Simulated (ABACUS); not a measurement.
# SiC (Moissanite 3C): single point with PW91

**The experiment to reproduce.**

From “Insight into the structural, elastic and electronic properties of a new orthorhombic 6O-SiC polytype”, 2020, pmc:7200658, for a bulk crystal of SiC: band gap 2.4 eV (indirect).

Crystal: SiC (Moissanite 3C).

```
Si C
1.0
     0.00000    2.17900    2.17900
     2.17900    0.00000    2.17900
     2.17900    2.17900    0.00000
Si C
1 1
Direct
  0.00000 0.00000 0.00000
  0.75000 0.75000 0.75000
```

```json
{"Program": "ABACUS 3.10.1", "Task": "single point", "Functional": "PW91", "Potentials or basis": "PseudoDojo NC SR 0.5 PBE stringent", "Cutoff": "1116 eV", "Density cutoff": "4463 eV", "Basis": "plane waves", "k mesh": "8 × 8 × 8", "Occupations": "fermi-dirac, width 0.05 eV", "Spin": "no spin polarisation"}
```

| Quantity | Value |
| --- | --- |
| Pressure | 3.6 GPa |
| Band gap on the k mesh | 1.40 eV, indirect (least direct gap 4.58 eV) |

Levels at points of the mesh, in eV from the valence-band top:
| k point | band 1 | band 2 | band 3 | band 4 | band 5 | band 6 | band 7 | band 8 | band 9 |
| --- | --- | --- | --- | --- | --- | --- | --- | --- | --- |
| (0.00, 0.00, 0.00) | -15.39 | 0.00 | 0.00 | 0.00 | 6.24 | 7.34 | 7.34 | 7.34 | 14.56 |
| (0.50, 0.50, 0.50) | -11.83 | -8.52 | -1.05 | -1.05 | 5.45 | 7.27 | 7.27 | 10.08 | 16.20 |
| (0.50, 0.50, 0.00) | -10.38 | -7.79 | -3.18 | -3.18 | 1.40 | 4.36 | 14.02 | 14.02 | 14.77 |

It took 3.6 s on 4 MPI ranks on Intel(R) Xeon(R) Platinum 8488C (Sapphire Rapids) (shared host), peak memory 0.2 GiB a rank.

Measured gap of SiC: 2.4 eV (indirect; quoted in “Insight into the structural, elastic and electronic properties of a new orthorhombic 6O-SiC polytype”, 2020, pmc:7200658). This calculation gives 1.40 eV (-1.00 eV). The value is that of PW91 on a finite k mesh, which can miss the band edges, without temperature or zero-point motion. Semilocal functionals fall short of measured gaps as a rule.

Caveat: the potentials were made for another functional, which shifts forces and pressure.
